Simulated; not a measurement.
# ZnSe: do energies and stresses tell the same story?

Level of theory: DFT PBE, scalar-relativistic, plane waves, PAW.

Cutoff 420 eV; k points 9×9×4 on the computed 4-atom cell (Γ-centred); Gaussian smearing, width 0.02 eV; no spin polarisation.

Relaxed cell: P6_3mc, a = 4.048 Å, b = 4.048 Å, c = 6.646 Å, α = 90.00°, β = 90.00°, γ = 120.00°, 4 atoms in the primitive cell. This wurtzite form isn't the usual stable structure of the compound.

Energies at zero smearing and pressures from the stress tensor, at volumes with shape and atoms relaxed:
```tsv
V (Å³/atom)	E − E(first) (meV/atom)	P (GPa)
20.750	0.00	9.59
21.458	-35.45	6.56
22.165	-58.59	3.99
22.873	-71.29	1.83
23.580	-75.19	-0.01
24.287	-71.62	-1.57
24.995	-61.72	-2.88
25.938	-40.34	-4.33
```

Q: Check P = −dE/dV between neighbouring volumes, and get the bulk modulus from the pressures alone.

A: With 1 eV/Å³ = 160.2 GPa:
```
middle V (Å³/atom)  −ΔE/ΔV (GPa) mean P (GPa)
            21.104         8.030         8.074
            21.811         5.240         5.277
            22.519         2.878         2.911
            23.226         0.883         0.909
            23.934        -0.810        -0.788
            24.641        -2.243        -2.225
            25.466        -3.631        -3.606
```

The two differ by 0.04 GPa at most. The mean of two end pressures misses the average over a step by about ΔV² P″/12, up to 0.04 GPa here; with that taken off 0.00 GPa remains. Around V = 23.580 Å³/atom, the two neighbours give B = −V ΔP/ΔV = 23.580 × 3.39 / 1.415 = 56.6 GPa, against B0 = 56.3 GPa from the Birch–Murnaghan fit of the energies.

Cost: 9 runs of about 6.1 core-minutes in all, on Intel Xeon Platinum 8259CL (Skylake/Cascade Lake) (shared hosts).